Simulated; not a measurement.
# YTe: do energies and stresses tell the same story?

All numbers below come from DFT PBE, scalar-relativistic, plane waves, PAW.

Settings: cutoff 420 eV, Γ-centred mesh 12×12×12 on the computed 2-atom cell, Gaussian smearing of 0.10 eV; no spin polarisation.

Relaxed cell: Fm-3m, a = 6.168 Å, b = 6.168 Å, c = 6.168 Å, α = 90.00°, β = 90.00°, γ = 90.00°, 2 atoms in the primitive cell. Whether it is the stable form of this composition wasn't checked.

Energies at zero smearing and pressures from the stress tensor, at volumes with shape and atoms relaxed:
```
V (Å³/atom) E − E(first) (meV/atom) P (GPa)
     25.812                     0.00    10.47
     26.692                   -48.23     7.19
     27.572                   -79.82     4.40
     28.452                   -97.24     2.03
     29.332                  -102.62     0.01
     30.212                   -97.73    -1.71
     31.092                   -84.11    -3.18
     32.265                   -54.60    -4.79
```

Question: Check P = −dE/dV between neighbouring volumes, and get the bulk modulus from the pressures alone.

Answer: With 1 eV/Å³ = 160.2 GPa:
```csv
middle V (Å³/atom),−ΔE/ΔV (GPa),mean P (GPa)
26.252,8.782,8.830
27.132,5.751,5.794
28.012,3.173,3.213
28.892,0.979,1.016
29.772,-0.890,-0.855
30.652,-2.480,-2.446
31.679,-4.030,-3.984
```

The two differ by 0.05 GPa at most. The mean of two end pressures misses the average over a step by about ΔV² P″/12, up to 0.04 GPa here; with that taken off 0.02 GPa remains. Around V = 29.332 Å³/atom, the two neighbours give B = −V ΔP/ΔV = 29.332 × 3.74 / 1.760 = 62.3 GPa, against B0 = 62.1 GPa from the Birch–Murnaghan fit of the energies.

Wall-clock times with 2 atoms in the input, where recorded: PBE single point (8 runs), 3.5 to 21 s each on one thread of Arm Neoverse V1; PBE cell relaxation, 9.7 s on 2 threads of Arm Neoverse V2. Launch command of the longest: `dft run input.yaml --threads 1 --pin off --max-ram 2560MiB --backend cpu --events-out ev --progress --plain --runs-dir out`. Each time covers all that its run computed. The hosts were shared with other jobs. The program was a development build.
